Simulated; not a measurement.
A 4-atom cell of ZnCdTe2 (R3m) from a materials database, relaxed with r2SCAN, was run under altered settings. All numbers are computed, without spin polarisation but where a row says otherwise.

```xyz
4
Lattice="2.2357 1.2908 7.3567 -2.2357 1.2908 7.3567 0.0000 -2.5815 7.3567" Properties=species:S:1:pos:R:3 pbc="T T T"
Zn    0.0000    0.0000   11.0457
Cd    0.0000    0.0000   22.0357
Te    0.0000    0.0000   19.2104
Te    0.0000    0.0000    8.4010
```

The base run's other keys:
```yaml
kpoints:
  mp_grid: { grid: [4, 4, 4] }
hamiltonian:
  xc: r2scan
scf:
  occupations: { method: fixed }
  n_extra_bands: 5
```

It takes 8 iterations with 3273 plane waves at 500 eV and 13 k points, and leaves a mean stress of +0.11 GPa. The gap over this mesh is 1.216 eV. It ran on 4 threads of Arm Neoverse N1, with other jobs on the host.

Outcomes, with energy and stress as changes against the base:

| setting | outcome | ΔF (meV/atom) | Δ mean stress (GPa) | gap on the mesh (eV) | iterations | wall time |
| --- | --- | --- | --- | --- | --- | --- |
| crystal.symmetry.detect: false | converged | 0.0 | 0.00 | 1.216 | 8 | 16 s |
| hamiltonian.dispersion: d4 | converged | -123 | -0.58 | 1.216 | 8 | 7.4 s |
| scf.mixing.beta: 0.05 | converged | 0.0 | 0.00 | 1.216 | 9 | 8 s |
| scf.occupations: fermi_dirac 0.05 | converged | 0.0 | 0.00 | 1.216 | 8 | 7.5 s |
| scf.convergence.dr2_threshold: 1e-12 | converged | 0.0 | 0.00 | 1.216 | 13 | 10 s |
| hamiltonian.dispersion: rvv10 | converged | – | -0.79 | 1.180 | 8 | 17 s |
| basis.ecutwfc: 500 | converged | 0.0 | 0.00 | 1.216 | 8 | 7.4 s |
| kpoints.mp_grid.shift: [0, 0, 0.5] | converged, warned | -20 | -0.17 | 2.216 | 8 | 10 s |
| scf.mixing.beta: 1.0 | converged | 0.0 | 0.00 | 1.216 | 8 | 7.5 s |
| kpoints.mp_grid.grid: [3, 3, 3] | converged | +49 | +0.35 | 1.209 | 8 | 5.3 s |
| basis.ecutrho_ratio: 8 | converged | 0.0 | 0.00 | 1.216 | 8 | 11 s |
| scf.mixing.beta: 5.0 | refused | – | – | – | – | 0.03 s |
| scf.max_iter: 1 | not converged | – | – | – | 1 | 2.9 s |

A dash marks a value that wasn't obtained or can't be compared. Stress is positive in compression. Its mean hides that meshes of lower symmetry stress the axes unequally. The base took 7.4 s.

- hamiltonian.dispersion: d4. The free energy moves by -123 meV an atom, the mean stress by -0.58 GPa and the gap on the mesh by 0.000 eV (to 1.216). D4, pair terms with charge-dependent coefficients and a three-body term, adds to energy, forces and stress after the SCF and leaves the bands alone.
- hamiltonian.dispersion: rvv10. The mean stress moves by -0.79 GPa and the gap on the mesh by -0.035 eV (to 1.180).
- kpoints.mp_grid.shift: [0, 0, 0.5]. The free energy moves by -20 meV an atom, the mean stress by -0.17 GPa (single components by up to 0.6) and the gap on the mesh by +1.000 eV (to 2.216). The mesh breaks the crystal's symmetry, so the stress, and any force that symmetry no longer fixes, lose it too. The gap changes mostly because other points are sampled; a mesh that misses a band edge overestimates it. Warned: symmetry narrowed by mesh.
- kpoints.mp_grid.grid: [3, 3, 3]. The free energy moves by +49 meV an atom, the mean stress by +0.35 GPa and the gap on the mesh by -0.007 eV (to 1.209). The mesh is too coarse.
- scf.mixing.beta: 5.0. The program doesn't start. Error: invalid value for `scf.mixing.beta`: must be finite and in (0, 1]; got 5
- scf.max_iter: 1. No converged result was reached. It stopped after 1 iteration; the base needs 8. Nothing that it printed is a property of the solid. Error: did not converge after 1 iteration: dr2 = 5.00e-2 (threshold 1.00e-7), under the density mixer `msr1`, which `scf.mixing.algorithm: auto` chose by the deck's other keys (type `scf.mixing.algorithm: msr1` to keep it) […]

Within 1 meV an atom, 0.1 GPa and 0.005 eV of the base stay: crystal.symmetry.detect: false; scf.mixing.beta: 0.05; scf.occupations: fermi_dirac 0.05; scf.convergence.dr2_threshold: 1e-12; basis.ecutwfc: 500; scf.mixing.beta: 1.0; basis.ecutrho_ratio: 8.

No spin-orbit coupling is included; it can move band edges with weight on the heavy atoms by tenths of an eV.
